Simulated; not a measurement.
# Ni2SbTe2: the cost of one run

Computed with an electronic-structure code (DFT PBE+D3(BJ), scalar-relativistic, plane waves, PAW, unless a step's input says otherwise).

**1. Starting point**

It takes space group P6_3/mmc (No. 194, hexagonal). The conventional cell has a = 3.903 Å, b = 3.903 Å, c = 15.634 Å, α = 90.00°, β = 90.00°, γ = 120.00°. Ni (site symmetry 3m) is surrounded by 3 Te at 2.57 Å and 3 Sb at 2.61 Å and 1 Ni at 2.63 Å. Sb (site symmetry -6m2) has 6 Ni at 2.61 Å as nearest neighbours. Te (site symmetry 3m) has 3 Ni at 2.57 Å as nearest neighbours.

Coordinates:

```
CELL_PARAMETERS angstrom
3.90300 0.00000 0.00000
-1.95150 3.38010 0.00000
0.00000 0.00000 15.63400
ATOMIC_POSITIONS crystal
Ni 0.00000 0.00000 0.16580
Ni 0.00000 0.00000 0.66580
Ni 0.00000 0.00000 0.33420
Ni 0.00000 0.00000 0.83420
Sb 0.33333 0.66667 0.25000
Sb 0.66667 0.33333 0.75000
Te 0.33333 0.66667 0.58729
Te 0.66667 0.33333 0.08729
Te 0.33333 0.66667 0.91271
Te 0.66667 0.33333 0.41271
```

The structure comes from the Crystallography Open Database.

(A quick probe on a coarse mesh, which set the mesh and smearing, is not shown.)

**3. The listed cell as it stands**

Contents of input.yaml:

```yaml
crystal:
  lattice:
    - [3.903, 0.0, 0.0]
    - [-1.9515, 3.380097151, 0.0]
    - [0.0, 0.0, 15.634]
  atoms:
    - { symbol: Ni, position: [0.0, 0.0, 0.1658] }
    - { symbol: Ni, position: [0.0, 0.0, 0.6658] }
    - { symbol: Ni, position: [0.0, 0.0, 0.3342] }
    - { symbol: Ni, position: [0.0, 0.0, 0.8342] }
    - { symbol: Sb, position: [0.3333333333, 0.6666666667, 0.25] }
    - { symbol: Sb, position: [0.6666666667, 0.3333333333, 0.75] }
    - { symbol: Te, position: [0.3333333333, 0.6666666667, 0.58729] }
    - { symbol: Te, position: [0.6666666667, 0.3333333333, 0.08729] }
    - { symbol: Te, position: [0.3333333333, 0.6666666667, 0.91271] }
    - { symbol: Te, position: [0.6666666667, 0.3333333333, 0.41271] }
basis:
  ecutwfc: 420
kpoints:
  mp_grid: { grid: [12, 12, 4] }
hamiltonian:
  xc: pbe
  dispersion: d3bj
scf:
  occupations: { method: gaussian, width: 0.1 }
output:
  forces: true
  stress: true
  eigenvalues: true
  populations: true
```

On the command line:

```bash
$ dft run input.yaml --threads 2 --pin off --max-ram 3584MiB --backend cpu --events-out ev --progress --plain --runs-dir out
```

What time and memory should one allow on 2 threads of Arm Neoverse V1, shared host?

About 43 s, with a peak of 1.1 GiB.
